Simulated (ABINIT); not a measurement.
Runs of ABINIT 10.8.3 (patched build) on SnAs. The structure is cubic, space group Fm-3m (No. 225). The conventional cell has a = 5.681 Å, b = 5.681 Å, c = 5.681 Å, α = 90.00°, β = 90.00°, γ = 90.00°. Around Sn (site symmetry m-3m) lie 6 As at 2.84 Å. As (site symmetry m-3m) has 6 Sn at 2.84 Å as nearest neighbours. 

```csv
task,level,potentials or basis,k mesh,mesh quality,gap on the mesh (eV),V0 of scaled cells (Å³/atom),B0 (GPa)
single point,PBEsol,JTH PAW PBE v2.0,5 × 5 × 5,coarse,none,-,-
equation of state,LDA,JTH PAW LDA v2.0,8 × 8 × 8,not flagged,-,22.82,(a)
equation of state,WC,JTH PAW PBE v2.0,8 × 8 × 8,not flagged,-,23.46,71
single point,LDA,JTH PAW LDA v2.0,6 × 6 × 6,not flagged,none,-,-
single point,LDA,JTH PAW LDA v2.0,5 × 5 × 5,coarse,none,-,-
```

Alike in all rows: no spin polarisation; cell as given; cutoff (eV) 408; smearing fermi-dirac 0.05 eV.

Fill in the values left out.

(a) 76.

Caveats: some runs use coarse meshes; the PAW data sets were made with another functional, which shifts forces and pressure a little (some runs); pressures at fixed basis lie under the slope of the energies (some runs).

A k mesh can miss the band edges, and the runs leave out spin-orbit coupling on As, Sn.

A gap of «none» marks a metal or a gap under the smearing width.

Runs at the PBE level aren't shown here.

Wall times with 2 atoms in the input: LDA single point (2 runs), 7.8 to 11 s each; PBEsol single point, 13 s; LDA equation of state, 1.7 min; WC equation of state, 1.9 min. They ran on one thread of Arm Neoverse V1. Launch command: `abinit run.abi > log 2>&1`. Each time covers all that its run computed. The hosts were shared with other jobs, which can slow a run.
